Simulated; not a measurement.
Input file:

```yaml
crystal:
  lattice:
    - [2.8275502337, 0.0, 0.0]
    - [0.0, 2.8275502337, 0.0]
    - [0.0, 0.0, 7.9975197777]
  atoms:
    - { symbol: Al, position: [0.0, 0.0, 0.0] }
    - { symbol: Al, position: [0.5, 0.5, 0.25] }
    - { symbol: Al, position: [0.0, 0.0, 0.5] }
    - { symbol: Ir, position: [0.5, 0.5, 0.75] }
basis:
  ecutwfc: 420
kpoints:
  mp_grid: { grid: [12, 12, 6] }
hamiltonian:
  xc: pbe
scf:
  occupations: { method: gaussian, width: 0.1 }
output:
  forces: true
  stress: true
  eigenvalues: true
  populations: true
relax:
  adjacent_minimum: "off"
  f_tol: 0.01
  max_steps: 45
  cell: { stress_tol: 0.05 }
```

Command:
```bash
dft run input.yaml --threads 2 --pin off --max-ram 5120MiB --backend cpu --events-out ev --progress --plain --runs-dir out
```

Theory: DFT PBE, scalar-relativistic, plane waves, PAW.

From the run's log, abridged:

```
Pseudopotentials: kind: paw
Pseudopotential: Al, paw, valence charge 3, recommended cutoff 420 eV (normal)
Pseudopotential: Ir, paw, valence charge 17, recommended cutoff 420 eV (normal)
Functional definition: PBE
Crystal: 4 atoms, lattice volume = 63.940 Å³
Basis set: ecut = 420 eV, 1255 PW (Γ), exchange–correlation on 40×40×108 points (8 copies of the dense FFT grid, shifted against one another)
Bands: 17, of which v1, the nominal top of the filled ones, is band 13 counted from 1 (12 counted from 0)
Symmetry: 16 space group operations
Space group: P4/mmm (ITA 123), of the structure as read, at distance tolerance 4.0e-5 Å
k-points: 112 of 864
Initial density: superposition of atomic densities (neutral atoms: chi_scale 0, normalization atom), corrected by the library's trained network
Initial wavefunctions: pseudopotential atomic-orbital guess
Functional: x = pbe(κ = 0.804, μ = 0.21951497), c = pbe(β = 0.06672455)
SCF iter   1: F=—  HF=-13548.761788 eV  |F-HF|=—  |Δ(HF+E_count)|=         —  Δρ=5.59e-3  dr2=7.40e-2  ethr=1.77e-3  ⟨swp⟩=5.8  Hψ=10208  notcnv=0
SCF iter   2: F=—  HF=-13548.760093 eV  |F-HF|=—  |Δ(HF+E_count)|=   1.69e-3  Δρ=4.46e-3  dr2=6.13e-2  ethr=2.85e-4  ⟨swp⟩=1.0  Hψ=2800  notcnv=0  defer=1
SCF iter   3: F=—  HF=-13548.756016 eV  |F-HF|=—  |Δ(HF+E_count)|=   4.08e-3  Δρ=1.13e-3  dr2=2.94e-3  ethr=2.36e-4  ⟨swp⟩=1.0  Hψ=1904  notcnv=0  defer=5
SCF iter   4: F=—  HF=-13548.755898 eV  |F-HF|=—  |Δ(HF+E_count)|=   1.18e-4  Δρ=4.26e-4  dr2=1.17e-3  ethr=1.13e-5  ⟨swp⟩=1.9  Hψ=2361  notcnv=0  defer=4
SCF iter   5: F=—  HF=-13548.755768 eV  |F-HF|=—  |Δ(HF+E_count)|=   1.30e-4  Δρ=1.58e-4  dr2=1.27e-4  ethr=4.52e-6  ⟨swp⟩=1.2  Hψ=2009  notcnv=0  defer=5
SCF iter   6: F=—  HF=-13548.755757 eV  |F-HF|=—  |Δ(HF+E_count)|=   1.15e-5  Δρ=4.17e-5  dr2=9.55e-6  ethr=4.89e-7  ⟨swp⟩=1.2  Hψ=1944  notcnv=0  defer=5
SCF iter   7: F=—  HF=-13548.755926 eV  |F-HF|=—  |Δ(HF+E_count)|=   1.70e-4  Δρ=7.29e-6  dr2=1.42e-7  ethr=3.67e-8  ⟨swp⟩=1.8  Hψ=2139  notcnv=0  defer=5
SCF iter   8: F=-13548.755926 eV  HF=-13548.755926 eV  |F-HF|=7.13e-10  |Δ(HF+E_count)|=   7.60e-9  Δρ=1.10e-6  dr2=1.29e-9  ethr=3.85e-10  ⟨swp⟩=4.2  Hψ=5997  notcnv=0
SCF 1 converged in 8 iterations: F = -13548.755926 eV  dr2 = 1.29e-9
relax step   1: F+E_penalty+E_count = -13548.75592640 eV  Δ(F+E_penalty+E_count) = +0.000e0 eV  max|allowed force component| = 1.977e0 eV/Å  Δτ_max = 0.0000 Å  P = -8.376 GPa  Ω = 63.940 Å³  (8 SCF iters, dr2 threshold 1.00e-7 eV, accepted)
Crystal: 4 atoms, lattice volume = 60.216 Å³
Basis set: ecut = 420 eV, 1205 PW (Γ), exchange–correlation on 40×40×108 points (8 copies of the dense FFT grid, shifted against one another)
Initial density: handed on by an earlier stage of this run
Initial wavefunctions: those handed on with the density
SCF iter   1: F=—  HF=-13549.520518 eV  |F-HF|=—  |Δ(HF+E_count)|=         —  Δρ=1.23e-2  dr2=6.08e-1  ethr=2.34e-3  ⟨swp⟩=1.0  Hψ=11529  notcnv=0
SCF iter   2: F=—  HF=-13549.438670 eV  |F-HF|=—  |Δ(HF+E_count)|=   8.18e-2  Δρ=4.18e-3  dr2=1.51e-2  ethr=2.34e-3  ⟨swp⟩=2.1  Hψ=2640  notcnv=0
SCF iter   3: F=—  HF=-13549.435454 eV  |F-HF|=—  |Δ(HF+E_count)|=   3.22e-3  Δρ=2.21e-3  dr2=3.76e-3  ethr=5.82e-5  ⟨swp⟩=2.0  Hψ=3272  notcnv=0
SCF iter   4: F=—  HF=-13549.435009 eV  |F-HF|=—  |Δ(HF+E_count)|=   4.45e-4  Δρ=8.43e-4  dr2=4.09e-4  ethr=1.45e-5  ⟨swp⟩=1.1  Hψ=1919  notcnv=0
SCF iter   5: F=—  HF=-13549.434946 eV  |F-HF|=—  |Δ(HF+E_count)|=   6.26e-5  Δρ=2.29e-4  dr2=2.54e-5  ethr=1.57e-6  ⟨swp⟩=1.1  Hψ=1937  notcnv=0
SCF iter   6: F=—  HF=-13549.435038 eV  |F-HF|=—  |Δ(HF+E_count)|=   9.18e-5  Δρ=5.31e-5  dr2=2.01e-6  ethr=9.76e-8  ⟨swp⟩=2.4  Hψ=2820  notcnv=0
SCF iter   7: F=-13549.435038 eV  HF=-13549.435038 eV  |F-HF|=6.15e-8  |Δ(HF+E_count)|=   2.85e-7  Δρ=8.17e-6  dr2=7.30e-8  ethr=1.54e-9  ⟨swp⟩=4.6  Hψ=6965  notcnv=0
SCF 2 converged in 7 iterations: F = -13549.435038 eV  dr2 = 7.30e-8
relax step   2: F+E_penalty+E_count = -13549.43503766 eV  Δ(F+E_penalty+E_count) = -6.791e-1 eV  max|allowed force component| = 6.125e-1 eV/Å  Δτ_max = 0.1950 Å  P = +2.611 GPa  Ω = 60.216 Å³  energy of the carried Pulay correction = +1.683e-3 eV  (7 SCF iters, dr2 threshold 4.00e-7 eV, accepted)
Crystal: 4 atoms, lattice volume = 63.570 Å³
Basis set: ecut = 420 eV, 1237 PW (Γ), exchange–correlation on 40×40×108 points (8 copies of the dense FFT grid, shifted against one another)
SCF iter   1: F=—  HF=-13549.506636 eV  |F-HF|=—  |Δ(HF+E_count)|=         —  Δρ=1.04e-2  dr2=2.93e-1  ethr=1.13e-3  ⟨swp⟩=1.0  Hψ=11533  notcnv=0
SCF iter   2: F=—  HF=-13549.475181 eV  |F-HF|=—  |Δ(HF+E_count)|=   3.15e-2  Δρ=4.57e-3  dr2=5.49e-2  ethr=1.13e-3  ⟨swp⟩=1.7  Hψ=2101  notcnv=0
SCF iter   3: F=—  HF=-13549.468344 eV  |F-HF|=—  |Δ(HF+E_count)|=   6.84e-3  Δρ=1.96e-3  dr2=1.65e-2  ethr=2.11e-4  ⟨swp⟩=1.0  Hψ=2237  notcnv=0
SCF iter   4: F=—  HF=-13549.465625 eV  |F-HF|=—  |Δ(HF+E_count)|=   2.72e-3  Δρ=5.90e-4  dr2=7.18e-4  ethr=6.34e-5  ⟨swp⟩=1.6  Hψ=2264  notcnv=0
SCF iter   5: F=—  HF=-13549.465484 eV  |F-HF|=—  |Δ(HF+E_count)|=   1.41e-4  Δρ=1.37e-4  dr2=1.58e-5  ethr=2.76e-6  ⟨swp⟩=1.8  Hψ=2401  notcnv=0
SCF iter   6: F=—  HF=-13549.465580 eV  |F-HF|=—  |Δ(HF+E_count)|=   9.64e-5  Δρ=4.69e-5  dr2=2.03e-6  ethr=6.08e-8  ⟨swp⟩=2.1  Hψ=2874  notcnv=0
SCF iter   7: F=-13549.465580 eV  HF=-13549.465580 eV  |F-HF|=9.42e-9  |Δ(HF+E_count)|=   3.49e-7  Δρ=4.68e-6  dr2=1.85e-8  ethr=1.54e-9  ⟨swp⟩=5.4  Hψ=8139  notcnv=0
the search or the solves at the SCF's close seem to have found levels that the self-consistency loop had missed (the run counts 1). By its estimate they hold under 1e-12 electrons; where the run keeps them, the occupations were computed again with them
SCF 3 converged in 7 iterations: F = -13549.465580 eV  dr2 = 1.85e-8
relax step   3: F+E_penalty+E_count = -13549.46557962 eV  Δ(F+E_penalty+E_count) = -3.054e-2 eV  max|allowed force component| = 6.552e-1 eV/Å  Δτ_max = 0.1480 Å  P = -0.326 GPa  Ω = 63.570 Å³  energy of the carried Pulay correction = +1.629e-4 eV  (7 SCF iters, dr2 threshold 4.00e-7 eV, accepted)
Crystal: 4 atoms, lattice volume = 62.508 Å³
Basis set: ecut = 420 eV, 1229 PW (Γ), exchange–correlation on 40×40×108 points (8 copies of the dense FFT grid, shifted against one another)
SCF iter   1: F=—  HF=-13549.519974 eV  |F-HF|=—  |Δ(HF+E_count)|=         —  Δρ=4.79e-3  dr2=3.78e-2  ethr=1.47e-4  ⟨swp⟩=1.0  Hψ=11763  notcnv=0
SCF iter   2: F=—  HF=-13549.515869 eV  |F-HF|=—  |Δ(HF+E_count)|=   4.10e-3  Δρ=2.31e-3  dr2=8.36e-3  ethr=1.46e-4  ⟨swp⟩=1.0  Hψ=1905  notcnv=0
SCF iter   3: F=—  HF=-13549.514678 eV  |F-HF|=—  |Δ(HF+E_count)|=   1.19e-3  Δρ=7.07e-4  dr2=2.05e-3  ethr=3.22e-5  ⟨swp⟩=1.1  Hψ=1936  notcnv=0
SCF iter   4: F=—  HF=-13549.514413 eV  |F-HF|=—  |Δ(HF+E_count)|=   2.66e-4  Δρ=2.68e-4  dr2=1.34e-4  ethr=7.88e-6  ⟨swp⟩=1.7  Hψ=2072  notcnv=0
SCF iter   5: F=—  HF=-13549.514565 eV  |F-HF|=—  |Δ(HF+E_count)|=   1.53e-4  Δρ=5.30e-5  dr2=2.76e-6  ethr=5.16e-7  ⟨swp⟩=2.0  Hψ=2264  notcnv=0
SCF iter   6: F=-13549.514565 eV  HF=-13549.514565 eV  |F-HF|=3.76e-8  |Δ(HF+E_count)|=   3.79e-7  Δρ=1.02e-5  dr2=6.39e-8  ethr=1.54e-9  ⟨swp⟩=5.4  Hψ=8279  notcnv=0
SCF 4 converged in 6 iterations: F = -13549.514565 eV  dr2 = 6.39e-8
relax step   4: F+E_penalty+E_count = -13549.51456508 eV  Δ(F+E_penalty+E_count) = -4.899e-2 eV  max|allowed force component| = 3.141e-3 eV/Å  Δτ_max = 0.0607 Å  P = +0.020 GPa  Ω = 62.508 Å³  energy of the carried Pulay correction = +6.353e-4 eV  (6 SCF iters, dr2 threshold 4.00e-7 eV, accepted)
Crystal: 4 atoms, lattice volume = 62.288 Å³
Basis set: ecut = 420 eV, 1221 PW (Γ), exchange–correlation on 40×40×108 points (8 copies of the dense FFT grid, shifted against one another)
SCF iter   1: F=—  HF=-13549.523280 eV  |F-HF|=—  |Δ(HF+E_count)|=         —  Δρ=1.13e-3  dr2=7.24e-4  ethr=2.76e-6  ⟨swp⟩=1.8  Hψ=12452  notcnv=0
SCF iter   2: F=—  HF=-13549.523145 eV  |F-HF|=—  |Δ(HF+E_count)|=   1.35e-4  Δρ=5.89e-4  dr2=2.08e-4  ethr=2.76e-6  ⟨swp⟩=1.7  Hψ=2373  notcnv=0
SCF iter   3: F=—  HF=-13549.523243 eV  |F-HF|=—  |Δ(HF+E_count)|=   9.79e-5  Δρ=1.78e-4  dr2=3.14e-5  ethr=7.98e-7  ⟨swp⟩=2.4  Hψ=2860  notcnv=0
SCF iter   4: F=—  HF=-13549.523236 eV  |F-HF|=—  |Δ(HF+E_count)|=   7.24e-6  Δρ=5.12e-5  dr2=2.24e-6  ethr=1.21e-7  ⟨swp⟩=2.4  Hψ=2813  notcnv=0
SCF iter   5: F=-13549.523235 eV  HF=-13549.523235 eV  |F-HF|=8.43e-9  |Δ(HF+E_count)|=   6.10e-7  Δρ=6.91e-6  dr2=2.53e-8  ethr=1.54e-9  ⟨swp⟩=5.1  Hψ=8185  notcnv=0
SCF 5 converged in 5 iterations: F = -13549.523235 eV  dr2 = 2.53e-8
relax step   5: F+E_penalty+E_count = -13549.52323519 eV  Δ(F+E_penalty+E_count) = -8.670e-3 eV  max|allowed force component| = 6.230e-2 eV/Å  Δτ_max = 0.0126 Å  P = -0.275 GPa  Ω = 62.288 Å³  energy of the carried Pulay correction = +7.345e-4 eV  (5 SCF iters, dr2 threshold 4.00e-7 eV, accepted)
Crystal: 4 atoms, lattice volume = 62.314 Å³
SCF iter   1: F=—  HF=-13549.523860 eV  |F-HF|=—  |Δ(HF+E_count)|=         —  Δρ=2.51e-4  dr2=1.31e-4  ethr=4.68e-7  ⟨swp⟩=2.0  Hψ=10854  notcnv=0
SCF iter   2: F=—  HF=-13549.524005 eV  |F-HF|=—  |Δ(HF+E_count)|=   1.44e-4  Δρ=1.39e-4  dr2=2.57e-5  ethr=4.68e-7  ⟨swp⟩=1.3  Hψ=2085  notcnv=0
SCF iter   3: F=—  HF=-13549.524000 eV  |F-HF|=—  |Δ(HF+E_count)|=   4.41e-6  Δρ=6.11e-5  dr2=1.00e-5  ethr=9.87e-8  ⟨swp⟩=1.9  Hψ=2650  notcnv=0
SCF iter   4: F=-13549.523999 eV  HF=-13549.523999 eV  |F-HF|=1.78e-7  |Δ(HF+E_count)|=   1.54e-6  Δρ=1.27e-5  dr2=2.21e-7  ethr=1.54e-9  ⟨swp⟩=3.2  Hψ=6944  notcnv=0
SCF 6 converged in 4 iterations: F = -13549.523999 eV  dr2 = 2.21e-7
relax step   6: F+E_penalty+E_count = -13549.52399854 eV  Δ(F+E_penalty+E_count) = -7.633e-4 eV  max|allowed force component| = 7.397e-3 eV/Å  Δτ_max = 0.0061 Å  P = -0.060 GPa  Ω = 62.314 Å³  energy of the carried Pulay correction = +7.226e-4 eV  (4 SCF iters, dr2 threshold 4.00e-7 eV, accepted)
Crystal: 4 atoms, lattice volume = 62.304 Å³
SCF iter   1: F=—  HF=-13549.523858 eV  |F-HF|=—  |Δ(HF+E_count)|=         —  Δρ=3.09e-5  dr2=1.06e-6  ethr=3.81e-9  ⟨swp⟩=3.2  Hψ=11723  notcnv=0
SCF iter   2: F=—  HF=-13549.524018 eV  |F-HF|=—  |Δ(HF+E_count)|=   1.60e-4  Δρ=1.98e-5  dr2=4.98e-7  ethr=3.81e-9  ⟨swp⟩=2.0  Hψ=2784  notcnv=0
SCF iter   3: F=-13549.524018 eV  HF=-13549.524018 eV  |F-HF|=6.10e-9  |Δ(HF+E_count)|=   1.19e-7  Δρ=3.22e-6  dr2=9.80e-9  ethr=8.21e-11  ⟨swp⟩=3.0  Hψ=7483  notcnv=0
SCF 7 converged in 3 iterations: F = -13549.524018 eV  dr2 = 9.80e-9
relax step   7: F+E_penalty+E_count = -13549.52401795 eV  Δ(F+E_penalty+E_count) = -1.941e-5 eV  max|allowed force component| = 4.104e-4 eV/Å  Δτ_max = 0.0007 Å  P = -0.001 GPa  Ω = 62.304 Å³  energy of the carried Pulay correction = +7.272e-4 eV  (3 SCF iters, dr2 threshold 2.13e-8 eV, accepted)
Initial wavefunctions: pseudopotential atomic-orbital guess (no wavefunctions were taken with the density)
SCF iter   1: F=—  HF=-13549.523557 eV  |F-HF|=—  |Δ(HF+E_count)|=         —  Δρ=1.08e-4  dr2=5.69e-7  ethr=4.49e-8  ⟨swp⟩=3.0  Hψ=15473  notcnv=0
SCF iter   2: F=—  HF=-13549.523724 eV  |F-HF|=—  |Δ(HF+E_count)|=   1.67e-4  Δρ=5.46e-5  dr2=1.42e-7  ethr=2.19e-9  ⟨swp⟩=2.0  Hψ=2880  notcnv=0
SCF iter   3: F=—  HF=-13549.523726 eV  |F-HF|=—  |Δ(HF+E_count)|=   2.15e-6  Δρ=3.46e-6  dr2=3.77e-9  ethr=5.47e-10  ⟨swp⟩=2.0  Hψ=3199  notcnv=0
SCF iter   4: F=—  HF=-13549.523726 eV  |F-HF|=—  |Δ(HF+E_count)|=   3.14e-9  Δρ=1.05e-6  dr2=1.92e-9  ethr=1.45e-11  ⟨swp⟩=2.1  Hψ=2825  notcnv=0
SCF iter   5: F=—  HF=-13549.523726 eV  |F-HF|=—  |Δ(HF+E_count)|=  1.76e-10  Δρ=4.59e-7  dr2=4.75e-10  ethr=7.38e-12  ⟨swp⟩=1.0  Hψ=1904  notcnv=0
SCF iter   6: F=—  HF=-13549.523726 eV  |F-HF|=—  |Δ(HF+E_count)|=  2.55e-11  Δρ=1.89e-7  dr2=7.69e-11  ethr=1.83e-12  ⟨swp⟩=1.2  Hψ=1941  notcnv=0
SCF iter   7: F=-13549.523726 eV  HF=-13549.523726 eV  |F-HF|=1.82e-12  |Δ(HF+E_count)|=  1.27e-11  Δρ=4.87e-8  dr2=3.59e-12  ethr=1.00e-12  ⟨swp⟩=3.8  Hψ=5459  notcnv=0
SCF 8 converged in 7 iterations: F = -13549.523726 eV  dr2 = 3.59e-12
SCF converged after 7 iterations
Free energy (F): -13549.523726 eV
Harris-Foulkes:  -13549.523726 eV  (|F-HF|=1.82e-12)
Internal energy: -13549.519318 eV  (E = F + TS)
E sigma→0 (E₀):  -13549.521522 eV
Entropy (-TS):   -0.004408 eV (-1.102 meV/atom)
Fermi energy:    11.990314 eV
--- Per-component energies (eV) ---
  E_band       = -239.586889
  E_kinetic    = 695.949186
  E_local      = -3413.544464  (includes V_loc(G=0)·N_el)
  E_nonlocal   = 102.897932
  E_hartree    = 1503.941111
  E_xc         = -388.911131
  E_vxc        = -389.308591  (∫ρ·V_xc dr)
  E_paw        = -10625.784488  (= ΣΔE_a)
  E_vpaw       = -243.463116  (= ΣTr[D̂ρ^β])
  E_aug_tail   = 0.000060  (compensation charges beyond the density's cutoff)
  E_ewald      = -1424.067525
  E_smearing   = -0.004408  (= −TS)
--- Forces (eV/Å), atoms counted from 1 ---
  atom   1  Al     0.00000000     0.00000000     0.00017578
  atom   2  Al     0.00000000     0.00000000     0.00000000
  atom   3  Al     0.00000000     0.00000000    -0.00017578
  atom   4  Ir     0.00000000     0.00000000     0.00000000
--- Stress (GPa, compression-positive) ---
        0.001975       0.000000       0.000000
        0.000000       0.001975       0.000000
        0.000000       0.000000      -0.037227
  P = ⅓ Tr σ = -0.0111 GPa (-0.111 kbar)
--- Band table (eV; the first three rows and the last of 112) ---
  k-point 0: bands = ["-79.9968", "-36.8968", "-36.8368", "-36.8368", "0.8857", "3.4651", "3.7396", "6.9266", "7.6438", "10.1408", "10.1408", "10.9018", "11.6170", "14.5545", "18.2203", "18.2203", "18.5433"]
  k-point 1: bands = ["-79.9968", "-36.8968", "-36.8368", "-36.8368", "0.9527", "2.8489", "4.4394", "6.9267", "7.5565", "10.1405", "10.1405", "10.5813", "11.6170", "15.0226", "18.3072", "18.3072", "18.3314"]
  k-point 2: bands = ["-79.9968", "-36.8968", "-36.8368", "-36.8368", "1.1358", "2.2551", "5.2447", "6.9268", "7.2816", "10.0632", "10.1400", "10.1400", "11.6170", "15.9539", "18.1052", "18.5655", "18.5655"]
  k-point 111: bands = ["-79.9750", "-37.0641", "-37.0641", "-36.8457", "5.2239", "6.9255", "6.9255", "9.0519", "10.5441", "10.5441", "10.9362", "10.9362", "11.4396", "11.4899", "13.1623", "14.4998", "14.9158"]
--- Relaxed structure (7 steps of the walk, 7 accepted, 1 SCFs on fresh bases) ---
  F+E_penalty+E_count = -13549.52372647 eV   max|allowed force component| = 1.758e-4 eV/Å   (the final SCF, on the basis selected at the relaxed cell)
  cell:  # Å, volume = 62.3037 Å³
    - [2.85816268, 0.0, 0.0]
    - [0.0, 2.85816268, 0.0]
    - [0.0, 0.0, 7.62676195]
  atoms:
    - { symbol: Al, position: [0.0, 0.0, -0.03457695] }
    - { symbol: Al, position: [0.5, 0.5, 0.24999999] }
    - { symbol: Al, position: [0.0, 0.0, 0.53457695] }
    - { symbol: Ir, position: [0.5, 0.5, 0.74999999] }
--- Löwdin populations: 4 sites ---
  site symbol q [e]
     0     Al      3.0152
     1     Al      2.9842
     2     Al      3.0152
     3     Ir     16.7440
  spilling = 0.009287 (of n_electrons = 26.000000)
```

The relaxation met its thresholds.

Time: 28 s on 2 threads of Arm Neoverse V1, with other jobs on the host, peak memory 0.41 GiB.

Spin–orbit coupling is left out, which can shift energies with elements as heavy as these.